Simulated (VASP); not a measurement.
# CsBr: relaxation with set parts of the cell free, by functional and free to move

CsBr, P1 (no. 1), 2 atoms in the cell.

| Functional | Free to move | Volume (Å³/atom) | Pressure in a fresh run at the final cell (GPa) | Pressure printed at the end of the relaxation (GPa) | Ionic steps, all stages | Electronic steps, all stages |
|---|---|---|---|---|---|---|
| PBE | atoms | 41.124 | 0.38 | 0.38 | 8 | 64 |
| PBE | atoms, shape and volume | 42.291 | 0.01 | 0.01 | 13 | 90 |
| PBE | atoms and shape at fixed volume | 41.124 | 0.38 | 0.38 | 9 | 70 |
| PBE | shape alone | 41.124 | 0.40 | 0.41 | 9 | 62 |
| PBE | shape and volume | 42.370 | 0.01 | 0.00 | 12 | 79 |
| PBE | volume alone | 42.423 | -0.01 | -0.01 | 8 | 62 |
| PBE | atoms and volume | 42.300 | 0.01 | 0.01 | 14 | 93 |
| PBE | atoms and the z components of the lattice | 41.696 | 0.19 | 0.19 | 8 | 66 |
| PBE | atoms and the x and y components of the lattice | 42.028 | 0.09 | 0.09 | 10 | 75 |
| PBE | atoms and the y and z components of the lattice | 41.986 | 0.10 | 0.10 | 13 | 88 |
| AM05 | atoms | 41.124 | -0.06 | -0.06 | 7 | 60 |
| AM05 | atoms, shape and volume | 40.934 | -0.01 | -0.01 | 10 | 79 |
| AM05 | atoms and shape at fixed volume | 41.124 | -0.06 | -0.06 | 10 | 78 |
| AM05 | atoms and volume | 40.889 | 0.01 | 0.01 | 8 | 66 |
| AM05 | atoms and the z components of the lattice | 41.055 | -0.04 | -0.04 | 9 | 71 |
| AM05 | atoms and the x and y components of the lattice | 40.933 | 0.00 | 0.00 | 11 | 84 |
| AM05 | atoms and the y and z components of the lattice | 40.931 | 0.00 | 0.00 | 11 | 83 |

Limits: the start was distorted on purpose (random strain, atoms moved at random), so the space group given is the start's and not the crystal's.

## Input of the first row

INCAR.step1:
```
SYSTEM = CsBr
ALGO     = Normal         ! electronic algorithm
EDIFF    = 1E-6           ! SCF threshold, eV
EDIFFG   = -0.01          ! ionic threshold
ENCUT    = 300            ! plane-wave cutoff, eV
IBRION   = 2              ! ionic algorithm
ISIF     = 2              ! what is computed and relaxed
ISMEAR   = 0              ! smearing method
ISYM     = 0            
KPAR     = 4            
LASPH    = .TRUE.         ! aspherical terms in the spheres
LCHARG   = .FALSE.        ! write CHGCAR
LREAL    = .FALSE.        ! projectors in reciprocal space
LWAVE    = .FALSE.        ! write WAVECAR
NELM     = 100            ! most SCF steps
NSW      = 80             ! ionic steps
POTIM    = 0.5            ! step
PREC     = Accurate       ! precision mode
SIGMA    = 0.05           ! smearing width, eV
```

INCAR.step3, as INCAR.step1 but for:
```
- EDIFFG = -0.01
- IBRION = 2
- NSW = 80
- POTIM = 0.5
+ NSW = 0
```

KPOINTS:
```
k-points
0
Gamma
  4 4 4
```

POSCAR.step1:
```
CsBr
1.0
    4.3405710000     -0.0104150000     -0.0044670000
   -0.0104150000      4.3647840000      0.0222230000
   -0.0044670000      0.0222230000      4.3413920000
Cs Br
1 1
Direct
    0.0088020000     -0.0004470000     -0.0006190000
    0.4911980000      0.5004470000      0.5006190000
```

POSCAR.step3:
```
CsBr
1.0
    4.3405710000     -0.0104150000     -0.0044670000
   -0.0104150000      4.3647840000      0.0222230000
   -0.0044670000      0.0222230000      4.3413920000
Cs Br
1 1
Direct
    0.9999813954      0.9996834895      0.9998679531
    0.5000186046      0.5003165105      0.5001320469
```

Commands (each step's output is kept before the next begins):
```
cat potpaw_PBE.64/Cs_sv/POTCAR potpaw_PBE.64/Br/POTCAR > POTCAR
cp INCAR.step1 INCAR
cp POSCAR.step1 POSCAR
mpirun -np 4 vasp_std > vasp.out
cp CONTCAR POSCAR
mpirun -np 4 vasp_std > vasp.out
cp CONTCAR POSCAR
cp INCAR.step3 INCAR
cp POSCAR.step3 POSCAR
mpirun -np 4 vasp_std > vasp.out
```

Changes of the last row against the first:
```
(step 1)
- NSW = 80
- ISIF = 2
+ GGA = AM
+ NSW = 60
+ ISIF = 3
+ LATTICE_CONSTRAINTS = .FALSE. .TRUE. .TRUE.
(step 2)
- NSW = 80
- ISIF = 2
+ GGA = AM
+ NSW = 60
+ ISIF = 3
+ LATTICE_CONSTRAINTS = .FALSE. .TRUE. .TRUE.
(step 3)
+ GGA = AM
```

VASP 6.6.1 took 28 s on 4 cores (Intel Xeon Platinum 8488C (Sapphire Rapids)), a shared host.
